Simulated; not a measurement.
# Varying the input for InCl

All trials start from this input:

```yaml
crystal:
  lattice:
    - [2.1634359869, -6.1076366535, 0.0]
    - [2.1634359869, 6.1076366535, 0.0]
    - [0.0, 0.0, 4.43369647]
  atoms:
    - { symbol: In, position: [0.39030126, 0.60969874, 0.75] }
    - { symbol: In, position: [0.60969874, 0.39030126, 0.25] }
    - { symbol: Cl, position: [0.8404269, 0.1595731, 0.25] }
    - { symbol: Cl, position: [0.1595731, 0.8404269, 0.75] }
basis:
  ecutwfc: 420
kpoints:
  mp_grid: { grid: [4, 4, 4] }
hamiltonian:
  xc: pbe
scf:
  occupations: { method: gaussian, width: 0.1 }
output:
  forces: true
  stress: true
  eigenvalues: true
```

Command:

```bash
dft run input.yaml --threads 1 --pin off --max-ram 1331MiB --backend cpu --events-out ev --progress --plain --runs-dir out
```

The run converges in 6 SCF iterations on 21 irreducible k-points: pressure 1.11 GPa, largest force 0.127 eV/Å, gap on the sampled k-points 1.41 eV.

Settings here are deliberately varied, not converged. Each trial's input is given as a difference from the reference's; energies are extrapolated to zero smearing where there is one, and pressure is positive in compression. Charged cells sit in a uniform background, and their pressures hang on that convention.

Trial 1:

```diff
 crystal:
   atoms:
-    - { symbol: In, position: [0.39030126, 0.60969874, 0.75] }
+    - { symbol: In, position: [0.390301, 0.609699] }
 scf:
+  mixing: { beta: 0.034, ndim: 3 }
+  max_iter: 75
```

The program refuses the input:

```text
Error: YAML parse error: error: line 7 column 21: invalid length 2, expected an array of length 3
```

Next try, with these keys changed back:

```diff
 crystal:
   atoms:
-    - { symbol: In, position: [0.390301, 0.609699] }
+    - { symbol: In, position: [0.39030126, 0.60969874, 0.75] }
```

The run converges in 7 SCF iterations on 21 irreducible k-points: the reference's energy to 0.01 meV per atom, pressure 1.11 GPa, largest force 0.127 eV/Å, gap on the sampled k-points 1.41 eV.

Trial 2:

```diff
 basis:
-  ecutwfc: 420
+  ecutwfc: "38 Ry"
 kpoints:
-  mp_grid: { grid: [4, 4, 4] }
+  mp_grid: { grid: [2, 2, 2], shift: [0.5, 0.5, 0.5] }
```

The run converges in 7 SCF iterations on 2 irreducible k-points: energy 11.7 meV per atom below the reference, pressure 1.00 GPa, largest force 0.361 eV/Å, gap on the sampled k-points 2.68 eV.

Trial 3:

```diff
+total_charge: -1
 scf:
-  occupations: { method: gaussian, width: 0.1 }
+  occupations: { method: fermi_dirac, width: 0.012 }
```

The run converges in 8 SCF iterations on 21 irreducible k-points: pressure 1.95 GPa (with the neutralising background of the charged cell), largest force 0.631 eV/Å, no gap.

Trial 4:

```diff
 kpoints:
-  mp_grid: { grid: [4, 4, 4] }
+  mp_grid: { grid: [2, 2, 2] }
 hamiltonian:
-  xc: pbe
+  xc: rpbe
```

The run converges in 7 SCF iterations on 6 irreducible k-points: pressure 3.08 GPa, largest force 0.204 eV/Å, gap on the sampled k-points 1.76 eV. Forces of RPBE on these PAW sets can be off by 10 %.

Trial 5:

```diff
 crystal:
   atoms:
-    - { symbol: In, position: [0.39030126, 0.60969874, 0.75] }
-    - { symbol: In, position: [0.60969874, 0.39030126, 0.25] }
-    - { symbol: Cl, position: [0.8404269, 0.1595731, 0.25] }
-    - { symbol: Cl, position: [0.1595731, 0.8404269, 0.75] }
+    - { symbol: In, position: [1.12230126, 1.02369874, 1.577] }
+    - { symbol: In, position: [1.34169874, 0.80430126, 1.077] }
+    - { symbol: Cl, position: [1.5724269, 0.5735731, 1.077] }
+    - { symbol: Cl, position: [0.8915731, 1.2544269, 1.577] }
 hamiltonian:
-  xc: pbe
+  xc: lda
+  dispersion: true
 scf:
+  eigensolver: { kind: davidson }
+  max_iter: 91
```

The program refuses the input:

```text
Error: YAML parse error: error: line 17 column 15: hamiltonian.dispersion: expected `none`, `rvv10`, `d3bj`, `d3bjatm`, `d4` or a map `{method: …, s8: …, a1: …, a2_bohr: …}` (numbers without units, a2 in bohr) or `{method: …, functional: …}`, got a boolean
```

Next try, with these keys changed back:

```diff
 hamiltonian:
-  dispersion: true
```

The run converges in 7 SCF iterations on 21 irreducible k-points: pressure -2.63 GPa, largest force 0.156 eV/Å, gap on the sampled k-points 1.34 eV.

Trial 6:

```diff
 basis:
-  ecutwfc: 420
+  ecutwfc: "11 Ha"
 scf:
+  mixing: { beta: 0.036, ndim: 1, preconditioner: kerker }
+  max_iter: 73
 output:
-  eigenvalues: true
+  eigenvalues: false
```

The run converges in 43 SCF iterations on 21 irreducible k-points: energy 37.1 meV per atom above the reference, pressure 1.14 GPa, largest force 0.125 eV/Å. It warns that the cutoff lies under the recommended one, 420 eV for these potentials.

Trial 7:

```diff
+total_charge: 1
-basis:
-  ecutwfc: 420
+basis: {}
 kpoints:
-  mp_grid: { grid: [4, 4, 4] }
+  mp_grid: { kspacing: 1.4 }
 scf:
-  occupations: { method: gaussian, width: 0.1 }
+  occupations: { method: fermi_dirac, width: "300 K" }
+  n_extra_bands: 20
+  max_iter: 30
+  convergence: { dr2_threshold: "1e-9 eV" }
```

The run converges in 12 SCF iterations on 6 irreducible k-points: pressure -2.40 GPa (with the neutralising background of the charged cell), largest force 0.323 eV/Å, no gap. It warns that the SCF threshold is loose for the stress.

Wall time of the runs with 4 atoms in the input, where recorded: RPBE single point, 2.9 s; PBE single point (6 runs), 2 to 18 s each; LDA single point, 8.7 s. They ran on one thread (processor not recorded). The times give a sense of scale, and aren't a controlled comparison. The program was a development build.
